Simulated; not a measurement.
Sr2CaWO6: pressure against volume

Sr2CaWO6, P2_1/c, a = 5.800 Å, b = 5.935 Å, c = 10.082 Å, β = 125.0°. The structure is a COD entry; whether it is the stable form wasn't checked. The program: PBE+U, PAW, 420 eV, Γ-centred 6×4×4 mesh on 20 atoms, Gaussian smearing 0.02 eV; U_eff W 6.20 eV; no spin polarisation. Shape and atoms are relaxed at each volume; pressure is positive in compression.

| V (Å³/atom) | P (GPa) |
| --- | --- |
| 12.512 | 19.70 |
| 12.938 | 13.47 |
| 13.365 | 8.20 |
| 13.791 | ? |
| 14.218 | 0.00 |
| 14.644 | -3.17 |
| 15.071 | -5.77 |
| 15.640 | -8.60 |

Task: Take V0 = 14.218 Å³/atom, fit the third-order Birch–Murnaghan form to the other rows, and predict the missing pressure.

Result: With the Eulerian strain f = ½[(V0/V)^(2/3) − 1] and y = P/[3f(1 + 2f)^(5/2)], the form is the line y = B0 + 1.5 B0 (B0′ − 4) f. Rows (f, y): 0.04447, 119.3; 0.03246, 118.2; 0.02105, 117.1; -0.00974, 114.0; -0.01905, 111.3; -0.03079, 109.1. Means f = 0.006400, y = 114.83; Σ(Δf)² = 0.004634, ΣΔfΔy = 0.6076; the slope is their ratio. y = 114.0 + 131.1 f GPa, so B0 = 114.0 GPa and B0′ = 4 + 2 × (131.1)/(3 × 114.0) = 4.77. At V = 13.791, f = 0.01027, y = 115.35 and P = 3.74 GPa. The run gave 3.76 GPa, so the fit is 0.02 GPa too low, within the rms miss on the fitted rows (0.05 GPa).

Spin–orbit coupling is left out, which can shift energies with elements as heavy as these.

Cost: 8 runs of about 37 core-minutes in all, on Intel Xeon 6975P-C (Granite Rapids) (shared hosts).